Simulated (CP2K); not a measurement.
# CuCl2 (P4/mmm) in CP2K: reference runs, part 2 of 2

CP2K 2026.2.

## 3. Single point, PBE (atoms moved at random, drawn with an rms of 0.05 Å)

Contents of cucl2_scf.inp:

```
&GLOBAL
  PROJECT cucl2_scf
  RUN_TYPE ENERGY_FORCE
  PRINT_LEVEL LOW
&END GLOBAL
&FORCE_EVAL
  METHOD QS
  STRESS_TENSOR ANALYTICAL
  &DFT
    BASIS_SET_FILE_NAME BASIS_MOLOPT_UZH
    POTENTIAL_FILE_NAME POTENTIAL_UZH
    &MGRID
      CUTOFF 450
      REL_CUTOFF 60
      NGRIDS 5
    &END MGRID
    &QS
      METHOD GPW
      EPS_DEFAULT 1.0E-10
    &END QS
    &KPOINTS
      SCHEME MONKHORST-PACK 6 6 6
      GAMMA_CENTERED T
      SYMMETRY T
      SYMMETRY_BACKEND SPGLIB
    &END KPOINTS
    &SCF
      SCF_GUESS ATOMIC
      EPS_SCF 1.0E-6
      MAX_SCF 100
      ADDED_MOS 15
      CHOLESKY OFF
      EPS_EIGVAL 1.0E-7
      &DIAGONALIZATION ON
        ALGORITHM STANDARD
      &END DIAGONALIZATION
      &MIXING ON
        METHOD BROYDEN_MIXING
        ALPHA 0.4
        BETA 1.5
        NBUFFER 8
      &END MIXING
      &SMEAR ON
        METHOD FERMI_DIRAC
        ELECTRONIC_TEMPERATURE 580.23
      &END SMEAR
    &END SCF
    &XC
      &XC_FUNCTIONAL PBE
      &END XC_FUNCTIONAL
    &END XC
    &PRINT
      &KPOINTS ON
      &END KPOINTS
      &MULLIKEN ON
      &END MULLIKEN
      &MO ON
        ENERGIES T
        OCCUPATION_NUMBERS T
        &EACH
          QS_SCF 0
        &END EACH
        ADD_LAST NUMERIC
      &END MO
      &LOWDIN ON
      &END LOWDIN
      &HIRSHFELD ON
        SHAPE_FUNCTION DENSITY
      &END HIRSHFELD
    &END PRINT
  &END DFT
  &SUBSYS
    &CELL
      ABC 4.5206480000 4.5206480000 4.3177120000
      ALPHA_BETA_GAMMA 90.0000000000 90.0000000000 90.0000000000
      PERIODIC XYZ
    &END CELL
    &COORD
      Cu  -0.0399173218 0.0010578316 0.0456900284
      Cl  0.0392482659 2.2605681150 0.0000993074
      Cl  2.2938129604 0.0344021313 0.0035232530
    &END COORD
    &KIND Cu
      BASIS_SET TZVP-MOLOPT-PBE-GTH-q11
      POTENTIAL GTH-PBE-q11
    &END KIND
    &KIND Cl
      BASIS_SET TZVP-MOLOPT-PBE-GTH-q7
      POTENTIAL GTH-PBE-q7
    &END KIND
    &PRINT
      &ATOMIC_COORDINATES ON
      &END ATOMIC_COORDINATES
      &CELL ON
      &END CELL
    &END PRINT
  &END SUBSYS
  &PRINT
    &FORCES ON
    &END FORCES
    &STRESS_TENSOR ON
    &END STRESS_TENSOR
  &END PRINT
&END FORCE_EVAL
```

Potentials or basis: POTENTIAL_UZH Cu GTH-PBE-q11, Cl GTH-PBE-q7; TZVP-MOLOPT-PBE-GTH basis.

Command:

```sh
> OMP_NUM_THREADS=1 cp2k.psmp -i cucl2_scf.inp -o cucl2_scf.out
```

cucl2_scf.out:

```text

 CP2K| version string:                                       CP2K version 2026.2
 CP2K| Input file name                                             cucl2_scf.inp

 GLOBAL| Force Environment number                                              1
 GLOBAL| Basis set file name                                    BASIS_MOLOPT_UZH
 GLOBAL| Potential file name                                       POTENTIAL_UZH
 GLOBAL| MM Potential file name                                     MM_POTENTIAL
 GLOBAL| Coordinate file name                                      __STD_INPUT__
 GLOBAL| Method name                                                        CP2K
 GLOBAL| Project name                                                  cucl2_scf
 GLOBAL| Run type                                                   ENERGY_FORCE
 GLOBAL| FFT library                                                       FFTW3
 GLOBAL| Diagonalization library                                       ScaLAPACK
 GLOBAL| Cholesky decomposition library                                ScaLAPACK
 GLOBAL| DGEMM library                                                      BLAS
 GLOBAL| Direct generalized diagonalization requested                          F
 GLOBAL| Matrix multiplication library                                 ScaLAPACK
 GLOBAL| Global print level                                                  LOW
 GLOBAL| Total number of message passing processes                             1
 GLOBAL| Number of threads for this process                                    1
 GLOBAL| CPU model name            Intel(R) Xeon(R) Platinum 8375C CPU @ 2.90GHz

 CELL| Volume [angstrom^3]:                                            88.237878
 CELL| Vector a [angstrom]:       4.521     0.000     0.000   |a| =     4.520648
 CELL| Vector b [angstrom]:       0.000     4.521     0.000   |b| =     4.520648
 CELL| Vector c [angstrom]:       0.000     0.000     4.318   |c| =     4.317712
 CELL| Angle (b,c), alpha [degree]:                                    90.000000
 CELL| Angle (a,c), beta  [degree]:                                    90.000000
 CELL| Angle (a,b), gamma [degree]:                                    90.000000
 CELL| Numerically orthorhombic:                                             YES
 CELL| Periodicity                                                           XYZ

 CELL_REF| Volume [angstrom^3]:                                        88.237878
 CELL_REF| Vector a [angstrom     4.521     0.000     0.000   |a| =     4.520648
 CELL_REF| Vector b [angstrom     0.000     4.521     0.000   |b| =     4.520648
[... 173 lines left out ...]
 MO|      3              -0.241459              -6.570429               2.000000
 MO|      4              -0.193382              -5.262198               2.000000
 MO|      5              -0.167467              -4.557007               2.000000
 MO|      6              -0.133259              -3.626163               2.000000
[... 462 lines left out ...]
 MO|     27               0.642932              17.495080               0.000000
 MO|     28               0.662068              18.015774               0.000000
 MO| Sum:                                                              25.999959
 MO| E(Fermi):           -0.034569 a.u.         -0.940669 eV

 [... the levels of further k-points ...]

 !-----------------------------------------------------------------------------!
                     Mulliken Population Analysis

 #  Atom  Element  Kind  Atomic population                           Net charge
       1     Cu       1         10.550625                              0.449375
       2     Cl       2          7.225234                             -0.225234
       3     Cl       2          7.224140                             -0.224140
 # Total charge                             25.000000                  0.000000

 !-----------------------------------------------------------------------------!

 !-----------------------------------------------------------------------------!
                           Hirshfeld Charges

  #Atom  Element  Kind  Ref Charge     Population                    Net charge
      1       Cu     1      11.000         10.801                         0.199
      2       Cl     2       7.000          7.099                        -0.099
      3       Cl     2       7.000          7.100                        -0.100

  Total Charge                                                           -0.000
 !-----------------------------------------------------------------------------!

 LOWDIN POPULATION ANALYSIS

 #  Atom  Element  Kind  Atomic population                           Net charge
       1     Cu       1         12.629056                             -1.629056
       2     Cl       2          6.188209                              0.811791
       3     Cl       2          6.182734                              0.817266
 # Total charge                             25.000000                  0.000000

 ENERGY| Total FORCE_EVAL ( QS ) energy [hartree]            -77.755856827016189

 FORCES| Atomic forces [hartree/bohr]
 FORCES|   Atom     x               y               z               |f|
 FORCES|      1  1.13505667E-02 -8.55709273E-04 -1.58859198E-04   1.13838851E-02
 FORCES|      2  1.60405130E-03  1.23362478E-03 -4.42254632E-04   2.07132804E-03
 FORCES|      3 -1.27907722E-02 -3.26557410E-04 -4.10649989E-04   1.28015282E-02
 FORCES| Sum     1.63845852E-04  5.13580992E-05 -1.01176382E-03
 FORCES| Total atomic force                                       1.02623055E-03

 STRESS| Analytical stress tensor [bar]
 STRESS|                        x                   y                   z
 STRESS|      x        1.55974698263E+04  -2.80230114703E+02   4.44279996969E+02
 STRESS|      y       -2.80230114703E+02   8.41671110444E+03  -3.76575963482E+01
 STRESS|      z        4.44279996969E+02  -3.76575963482E+01   2.39989892259E+03
 STRESS| 1/3 Trace                                             8.80469328444E+03
 STRESS| Determinant                                           3.13194751100E+11

 STRESS| Eigenvectors and eigenvalues of the analytical stress tensor [bar]
 STRESS|                        1                   2                   3
 STRESS| Eigenvalues   2.38482754798E+03   8.40586019457E+03   1.56233921108E+04
 STRESS|      x          -0.033506801233      0.039144334800      0.998671625373
 STRESS|      y           0.004682852887      0.999227885463     -0.039009022064
 STRESS|      z           0.999427518713     -0.003369564755      0.033664237306
```

Hardware: 1 thread of Intel Xeon Platinum 8375C at 2.90GHz (Ice Lake), shared host.

What came out:

```
Free energy            : -2115.8445 eV
Pressure               : 0.9 GPa
Largest force          : 0.658 eV/Å
Band gap on the k mesh : none (metal or under the smearing width)
Mulliken charges       : Cu +0.45; Cl -0.23, -0.22 e
Hirshfeld charges      : Cu +0.20; Cl -0.10 e
```

Forces in eV/Å, atoms in the order of the input:
```
Cu   0.584 -0.044 -0.008
Cl   0.082  0.063 -0.023
Cl  -0.658 -0.017 -0.021
```

Caveat: Mulliken charges move with the basis; the basis of atomic orbitals isn't converged, which shifts pressures, moduli and gaps; an odd number of electrons without spin polarisation forces a metal; a magnetic or distorted state may lie lower; the run has no spin polarisation; semilocal functionals often make such compounds metallic where correlation or magnetic order opens a gap, which also shifts bond lengths.
